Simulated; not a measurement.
**Random displacements in Ti2AlC**

Method: DFT PBEsol, scalar-relativistic, plane waves, PAW. Cutoff 420 eV, Γ-centred 18×18×4 k-points, Gaussian smearing of 0.15 eV. No spin polarisation. Energies are free energies at this smearing, counted from the undisturbed cell; pressure is positive in compression.

The starting cell (relaxed at this level; it needn't be the usual structure):

```yaml
crystal:
  lattice:
    - [3.03791, 0.00000, 0.00000]
    - [-1.51895, 2.63091, 0.00000]
    - [0.00000, 0.00000, 13.63650]
  atoms:
    - { symbol: Ti, position: [0.33333, 0.66667, 0.08328] }
    - { symbol: Ti, position: [0.66667, 0.33333, 0.58328] }
    - { symbol: Ti, position: [0.66667, 0.33333, 0.91672] }
    - { symbol: Ti, position: [0.33333, 0.66667, 0.41672] }
    - { symbol: Al, position: [0.33333, 0.66667, 0.75000] }
    - { symbol: Al, position: [0.66667, 0.33333, 0.25000] }
    - { symbol: C, position: [0.00000, 0.00000, 0.00000] }
    - { symbol: C, position: [0.00000, 0.00000, 0.50000] }
```

The atoms are displaced (Å, in the unstrained cell):

| atom | ux | uy | uz |
| --- | --- | --- | --- |
| Ti1 | 0.004 | -0.008 | -0.016 |
| Ti2 | -0.038 | 0.025 | 0.026 |
| Ti3 | 0.022 | -0.042 | -0.033 |
| Ti4 | -0.020 | 0.009 | 0.029 |
| Al5 | -0.004 | 0.048 | -0.005 |
| Al6 | 0.022 | 0.008 | -0.011 |
| C7 | 0.027 | -0.002 | -0.016 |
| C8 | -0.014 | -0.038 | 0.026 |

Strain (Voigt, engineering shear): (0.1209, -0.0216, -0.0230, 0.0733, -0.1029, -0.0780).

What are the energy change, the stress and the forces?

ΔE = 267.4 meV/atom; stress (xx, yy, zz, yz, xz, xy; compression positive) (-22.73, 4.19, 4.18, -10.70, 10.68, 7.08) GPa.
| atom | Fx (eV/Å) | Fy | Fz |
| --- | --- | --- | --- |
| Ti1 | 0.58 | -0.58 | -0.09 |
| Ti2 | 0.53 | -1.43 | 0.41 |
| Ti3 | -0.45 | 0.96 | 0.33 |
| Ti4 | -0.50 | 0.54 | -0.22 |
| Al5 | 0.01 | -0.51 | 0.27 |
| Al6 | 0.04 | 0.21 | -0.12 |
| C7 | -0.18 | -0.27 | -0.11 |
| C8 | -0.01 | 1.08 | -0.47 |

Cost: 1 run of about 1.3 core-minutes, on AMD EPYC 9R45 (Zen 5) (shared hosts).